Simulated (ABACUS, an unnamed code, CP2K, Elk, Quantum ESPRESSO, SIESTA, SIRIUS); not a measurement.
## GaP: bulk modulus by level of theory

```yaml
crystal:
  lattice:
    - [0.00000, 2.72525, 2.72525]
    - [2.72525, 0.00000, 2.72525]
    - [2.72525, 2.72525, 0.00000]
  atoms:
    - { symbol: Ga, position: [0.00000, 0.00000, 0.00000] }
    - { symbol: P, position: [0.75000, 0.75000, 0.75000] }
```

```csv
rung,level,program and potentials,cutoff (eV),k mesh,smearing,spin,core time,chip,bulk modulus (GPa),miss,notes
GGA,PBE,"unnamed code, all-electron LAPW, scalar-relativistic",-,8 × 8 × 8,fermi-dirac 0.05,off,2.6 min,AMD EPYC 7R43 Zen 3,76.8,-12.2 %,-
GGA,PBEsol,"SIRIUS, all-electron FP-LAPW, apw+lo standard",-,8 × 8 × 8,fermi-dirac 0.05,off,-,Intel Xeon 6975P-C Granite Rapids,85.2,-2.6 %,-
GGA,PBEsol,"CP2K, POTENTIAL_UZH Ga GTH-PBE-q13, P GTH-PBE-q5; TZVP-MOLOPT-PBE-GTH basis",-,8 × 8 × 8,fermi-dirac 0.01,off,-,Arm Neoverse V1,83.6,-4.5 %,atomic basis; potentials made for PBE
GGA,PBE,"CP2K, POTENTIAL_UZH Ga GTH-PBE-q13, P GTH-PBE-q5; TZVP-MOLOPT-PBE-GTH basis",-,8 × 8 × 8,fermi-dirac 0.05,off,-,Arm Neoverse V2,75.8,-13.4 %,atomic basis
GGA,B86bPBE,"ABACUS, GBRV ultrasoft 1.5 PBE, plane waves",544,6 × 6 × 6,fermi-dirac 0.05,off,-,Intel Xeon Platinum 8488C Sapphire Rapids,74.2,-15.2 %,potentials made for PBE; fit through 4 volumes
GGA,BP86,"Quantum ESPRESSO, PseudoDojo 0.4 FR PBE standard",1088,6 × 6 × 6,fixed,"SOC, no magnetisation",-,Arm Neoverse V2,75.0,-14.3 %,potentials made for PBE
GGA,PBEsol,"ABACUS, GBRV ultrasoft 1.5 PBE, plane waves",544,6 × 6 × 6,fermi-dirac 0.05,off,-,Intel Xeon Platinum 8259CL Skylake/Cascade Lake,(a),?,potentials made for PBE; fit through 4 volumes
LDA,LDA,"SIESTA, files PseudoDojo sr-lda-0.4.1-standard, DZP (energy shift 0.003 Ry; two zetas on semicore shells)",-,8 × 8 × 8,fermi-dirac 0.05,off,-,Arm Neoverse V1,88.7,+1.4 %,atomic basis
GGA,PBEsol,"SIESTA, files PseudoDojo sr-pbesol-0.4.1-standard, DZP (energy shift 0.003 Ry; two zetas on semicore shells)",-,8 × 8 × 8,fermi-dirac 0.05,off,-,Intel Xeon Platinum 8488C Sapphire Rapids,84.9,-3.0 %,atomic basis
GGA,PBE,"Elk, all-electron APW+lo, large basis",-,8 × 8 × 8,fermi-dirac 0.05,off,-,Arm Neoverse V2,76.8,-12.2 %,-
GGA,revPBE,"Elk, all-electron APW+lo, large basis",-,6 × 6 × 6,fermi-dirac 0.05,off,-,Arm Neoverse N1,73.2,-16.3 %,-
GGA + dispersion,revPBE+D3(BJ),"Elk, all-electron APW+lo, large basis",-,6 × 6 × 6,fermi-dirac 0.05,off,-,Arm Neoverse N1,86.9,-0.7 %,-
GGA + dispersion,revPBE+D3(zero damping),"Elk, all-electron APW+lo, large basis",-,6 × 6 × 6,fermi-dirac 0.05,off,-,Arm Neoverse N1,(b),?,-
LDA,LDA,"Elk, all-electron APW+lo, large basis",-,8 × 8 × 8,fermi-dirac 0.05,off,-,Intel Xeon Skylake/Cascade Lake,(c),?,-
```

Times are single runs on shared hosts, so they are rough; meshes, cutoffs and the tasks' sizes weigh on the time. Task: equation of state. Smearing widths are in eV. The cell comes from a database and isn't always the measured one. Meshes differ between rows, which moves values too. Meshes are those of the run's cell of 2 atoms unless a note names another. Misses use the values as printed. Runs on faulty files, with rough fits or with known faults for this quantity aren't shown.

Measured: 87.5 GPa (arxiv:1709.06667). The runs are for a static lattice.

Question: Estimate the values left out from the other rows.

Answer: (a) 85.0 GPa, miss -2.9 %; (b) 81.4 GPa, miss -7.0 %; (c) 90.0 GPa, miss +2.9 %.

Quantum ESPRESSO was version 7.5.
